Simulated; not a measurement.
GaSe (started from an entry of an open crystallographic database) at its r2SCAN+rVV10 geometry, run in a PAW code at 4 levels of theory. No magnetic order and no zero-point or thermal motion.

The PBE+SOC input:
```yaml
crystal:
  lattice:
    - [3.7553578258, 0.0, 0.0]
    - [-1.8776789129, 3.2522352774, 0.0]
    - [0.0, 0.0, 16.0684377126]
  atoms:
    - { symbol: Ga, position: [0.3333333333, 0.6666666667, 0.4243356501] }
    - { symbol: Ga, position: [0.3333333333, 0.6666666667, 0.5756643499] }
    - { symbol: Ga, position: [0.0, 0.0, 0.0756571588] }
    - { symbol: Ga, position: [0.0, 0.0, 0.9243428412] }
    - { symbol: Se, position: [0.6666666667, 0.3333333333, 0.1477077552] }
    - { symbol: Se, position: [0.6666666667, 0.3333333333, 0.8522922448] }
    - { symbol: Se, position: [0.0, 0.0, 0.3523184668] }
    - { symbol: Se, position: [0.0, 0.0, 0.6476815332] }
kpoints:
  mp_grid: { grid: [12, 12, 2] }
  band_path:
    path:
      - [0.0, 0.0, 0.0]
      - [0.5, 0.0, 0.0]
      - [0.3333333333, 0.3333333333, 0.0]
      - [0.0, 0.0, 0.5]
      - [0.5, 0.0, 0.5]
      - [0.3333333333, 0.3333333333, 0.5]
    npoints: 1
hamiltonian:
  xc: pbe
scf:
  occupations: { method: fermi_dirac, width: 0.02 }
  n_extra_bands: 12
magnetization:
  noncollinear: true
  spin_orbit: true
output:
  forces: true
  stress: true
  eigenvalues: true
```

Main results, then, where recorded, the levels near the gap in eV from the Fermi energy (columns number the bands from 0), one row a point of the path (Γ, M, K, A, L, H):
```
Crystal: 8 atoms, lattice volume = 196.249 Å³
Symmetry: 12 space group operations + 12 with time reversal
Magnetic group: BNS 187.210 (UNI 1440)
```
```
Basis set: ecut = 420 eV, 3881 PW (Γ)
k-points: 38 of 288 (time reversal used)
SCF 1 converged in 11 iterations: F = -37013.986805 eV  dr2 = 3.23e-8
Free energy (F): -37013.986805 eV
Fermi energy:    7.841584 eV
--- Forces (eV/Å), atoms counted from 1 ---
  atom   1  Ga      0.00000      0.00000      0.10688
  atom   2  Ga      0.00000      0.00000    -0.10688
  atom   3  Ga      0.00000      0.00000    -0.10662
  atom   4  Ga      0.00000      0.00000      0.10662
  atom   5  Se      0.00000      0.00000      0.24430
  atom   6  Se      0.00000      0.00000    -0.24430
  atom   7  Se      0.00000      0.00000    -0.24466
  atom   8  Se      0.00000      0.00000      0.24466
--- Stress (GPa, compression-positive) ---
        3.018686       0.000000       0.000000
        0.000000       3.018686       0.000000
        0.000000       0.000000       3.013731
  P = ⅓ Tr σ = 3.0170 GPa (30.170 kbar)
```
```tsv
band_106	band_107	band_108	band_109	band_110	band_111	band_112	band_113	band_114	band_115	band_116	band_117	band_118	band_119	band_120	band_121
-1.817	-1.817	-1.724	-1.724	-1.685	-1.685	-1.585	-1.585	-0.471	-0.471	0.468	0.468	1.357	1.357	1.690	1.690
-3.109	-3.109	-2.932	-2.932	-2.858	-2.858	-2.702	-2.702	-2.468	-2.468	0.837	0.837	0.900	0.900	1.211	1.211
-3.486	-3.454	-2.941	-2.848	-2.811	-2.762	-2.746	-2.735	-2.723	-2.710	1.257	1.284	1.290	1.319	2.007	2.119
-1.778	-1.778	-1.628	-1.628	-1.612	-1.612	-1.292	-1.292	-1.291	-1.291	1.034	1.034	1.049	1.049	1.714	1.714
-3.085	-3.085	-2.986	-2.986	-2.959	-2.959	-2.584	-2.584	-2.402	-2.402	0.735	0.735	0.805	0.805	1.211	1.211
-3.441	-3.428	-3.165	-3.125	-2.892	-2.805	-2.777	-2.762	-2.498	-2.465	1.159	1.176	1.342	1.381	2.034	2.134
```

The PBE+SOC gap is direct at Γ: 0.94 eV.

Problem. In the first input these blocks are replaced (the band path and keys that only write files left aside):
```yaml
hamiltonian:
  xc: r2scan
scf:
  occupations: { method: fixed }
  n_extra_bands: 6
```
(magnetization left out)
What comes out?

Solution.
```
Basis set: ecut = 500 eV, 4967 PW (Γ)
k-points: 38 of 288 (time reversal used)
SCF 1 converged in 7 iterations: F = -37079.097726 eV  dr2 = 9.79e-8
Free energy (F): -37079.097726 eV
Fermi energy:    7.091295 eV
--- Forces (eV/Å), atoms counted from 1 ---
  atom   1  Ga      0.00000      0.00000    -0.01372
  atom   2  Ga      0.00000      0.00000      0.01372
  atom   3  Ga      0.00000      0.00000      0.01400
  atom   4  Ga      0.00000      0.00000    -0.01400
  atom   5  Se      0.00000      0.00000    -0.03481
  atom   6  Se      0.00000      0.00000      0.03481
  atom   7  Se      0.00000      0.00000      0.03451
  atom   8  Se      0.00000      0.00000    -0.03451
--- Stress (GPa, compression-positive) ---
        0.801741       0.000000       0.000000
        0.000000       0.801741       0.000000
        0.000000       0.000000       0.771301
  P = ⅓ Tr σ = 0.7916 GPa (7.916 kbar)
```
```tsv
band_53	band_54	band_55	band_56	band_57	band_58	band_59	band_60
-1.395	-1.395	-1.295	-1.295	0.000	1.463	2.296	2.678
-2.701	-2.520	-2.453	-2.293	-2.045	1.689	1.696	2.002
-3.065	-2.449	-2.358	-2.349	-2.333	1.994	2.034	2.919
-1.337	-1.323	-1.323	-0.794	-0.792	1.969	1.984	2.704
-2.640	-2.594	-2.580	-2.171	-1.979	1.566	1.611	2.044
-3.040	-2.720	-2.444	-2.357	-2.077	1.898	2.088	2.963
```
The r2SCAN gap is direct at Γ: 1.46 eV. The mean pressure at these positions is +0.79 GPa, compression counted positive.

Problem. Another run on the same cell gave
```
Basis set: ecut = 500 eV, 4967 PW (Γ)
k-points: 14 of 72 (time reversal used)
SCF 1 stopped early in 6 iterations: F = -37079.080742 eV  dr2 = 1.34e-4
SCF 2 stopped early in 8 iterations: F = -37076.159507 eV  dr2 = 2.78e-7
hybrid outer 1: dexx = +2.260e-3 eV, tail = 4.91e-6 eV
SCF 3 converged in 4 iterations: F = -37076.159491 eV  dr2 = 1.13e-9
hybrid outer 2: dexx = +5.269e-8 eV, tail = 3.24e-9 eV, Δε = 6.13e-4 eV, ΔF = 1.43e-3 eV/Å
Free energy (F): -37076.159491 eV
Fermi energy:    6.828457 eV
--- Forces (eV/Å), atoms counted from 1 ---
  atom   1  Ga      0.00000      0.00000    -0.08095
  atom   2  Ga      0.00000      0.00000      0.08095
  atom   3  Ga      0.00000      0.00000      0.08189
  atom   4  Ga      0.00000      0.00000    -0.08189
  atom   5  Se      0.00000      0.00000    -0.11087
  atom   6  Se      0.00000      0.00000      0.11087
  atom   7  Se      0.00000      0.00000      0.10994
  atom   8  Se      0.00000      0.00000    -0.10994
--- Stress (GPa, compression-positive) ---
        0.423273       0.000000       0.000000
        0.000000       0.423273       0.000000
        0.000000       0.000000       0.458097
  P = ⅓ Tr σ = 0.4349 GPa (4.349 kbar)
```
```tsv
band_53	band_54	band_55	band_56	band_57	band_58	band_59	band_60
-1.440	-1.440	-1.336	-1.336	0.000	1.971	2.831	3.206
-2.795	-2.607	-2.551	-2.369	-2.113	2.161	2.209	2.477
-3.198	-2.525	-2.461	-2.433	-2.424	2.459	2.498	3.479
-1.379	-1.365	-1.365	-0.809	-0.808	2.481	2.497	3.232
-2.747	-2.682	-2.670	-2.245	-2.048	2.051	2.096	2.553
-3.173	-2.821	-2.520	-2.458	-2.155	2.365	2.554	3.524
```
Which level of theory and mesh gave it?

Solution. It is r2SCANh, judged by the exchange loop and the size of the gap (a near hybrid could fit too), on 6×6×2; the blocks that differ from the first input, but for the band path:
```yaml
kpoints:
  mp_grid: { grid: [6, 6, 2] }
hamiltonian:
  xc: r2scanh
scf:
  occupations: { method: fixed }
  n_extra_bands: 6
```
(magnetization left out)
r2SCANh gives a direct gap of 1.97 eV at Γ. The mean stress, +0.4 GPa, is small, and the program warns that its thresholds are loose for a hybrid's stress.

Problem. In the first input these blocks are replaced (the band path and keys that only write files left aside):
```yaml
kpoints:
  mp_grid: { grid: [6, 6, 2] }
hamiltonian:
  xc: hse06
scf:
  occupations: { method: fixed }
  n_extra_bands: 6
```
(magnetization left out)
What comes out?

Solution.
```
Basis set: ecut = 420 eV, 3881 PW (Γ)
k-points: 14 of 72 (time reversal used)
SCF 1 stopped early in 5 iterations: F = -37012.989871 eV  dr2 = 4.31e-5
Exchange kernel: α = 0.2500, screened, ω = 0.2079 Å⁻¹, Wigner–Seitz truncation, v(0) = 1046.5642 eV·Å³, q-mesh 6×6×2
SCF 2 stopped early in 8 iterations: F = -37021.249124 eV  dr2 = 9.71e-6
hybrid outer 1: dexx = +4.540e-2 eV, tail = 3.16e-4 eV
SCF 3 converged in 7 iterations: F = -37021.249135 eV  dr2 = 1.37e-9
hybrid outer 2: dexx = +6.403e-6 eV, tail = 1.80e-7 eV, Δε = 5.13e-3 eV, ΔF = 4.10e-3 eV/Å
SCF 4 converged in 2 iterations: F = -37021.249135 eV  dr2 = 1.24e-9
hybrid outer 3: dexx = +3.440e-9 eV, tail = 4.02e-9 eV, Δε = 1.35e-4 eV, ΔF = 3.89e-4 eV/Å
Free energy (F): -37021.249135 eV
Fermi energy:    6.902941 eV
--- Forces (eV/Å), atoms counted from 1 ---
  atom   1  Ga      0.00000      0.00000    -0.11017
  atom   2  Ga      0.00000      0.00000      0.11017
  atom   3  Ga      0.00000      0.00000      0.11224
  atom   4  Ga      0.00000      0.00000    -0.11224
  atom   5  Se      0.00000      0.00000    -0.04533
  atom   6  Se      0.00000      0.00000      0.04533
  atom   7  Se      0.00000      0.00000      0.04330
  atom   8  Se      0.00000      0.00000    -0.04330
--- Stress (GPa, compression-positive) ---
        1.110677       0.000000       0.000000
        0.000000       1.110677       0.000000
        0.000000       0.000000       1.553424
  P = ⅓ Tr σ = 1.2583 GPa (12.583 kbar)
```
```tsv
band_53	band_54	band_55	band_56	band_57	band_58	band_59	band_60
-1.444	-1.444	-1.339	-1.339	0.000	1.849	2.727	3.053
-2.828	-2.637	-2.602	-2.380	-2.126	2.033	2.150	2.359
-3.267	-2.525	-2.510	-2.482	-2.430	2.375	2.404	3.461
-1.382	-1.369	-1.369	-0.818	-0.818	2.368	2.383	3.079
-2.800	-2.712	-2.700	-2.257	-2.066	1.946	2.003	2.465
-3.241	-2.852	-2.520	-2.506	-2.176	2.286	2.462	3.485
```
The HSE06 gap is direct at Γ: 1.85 eV. The mean pressure at these positions is +1.3 GPa, compression counted positive. The stress of a hybrid is loosely converged here.

Small level splittings and stresses of the hybrids carry the error of their coarser meshes.

Totals of different functionals, or with and without spin-orbit coupling, can't be compared.

Only the levels marked +SOC include spin-orbit coupling.

The meshes of the hybrids are coarse, so their gaps aren't converged to the digits shown.

Time and hardware: 7 timed runs behind this (inputs of 8 atoms) needed 9 s to 2.2 min of wall time each (median 43 s), on 8 threads of Intel Xeon Platinum 8488C (Sapphire Rapids). Of these: PBE band structure, 9 s; r2SCAN single point, 10 s; r2SCAN+rVV10 relaxation, 54 s; HSE06 single point, 1.8 min; r2SCANh single point, 2.2 min. Launch command: `dft run input.yaml --threads 8 --pin off --max-ram 12902MiB --backend cpu --events-out ev --progress --plain --runs-dir out`. This isn't a like-for-like benchmark. The hosts were shared with other jobs. The program was a development build.
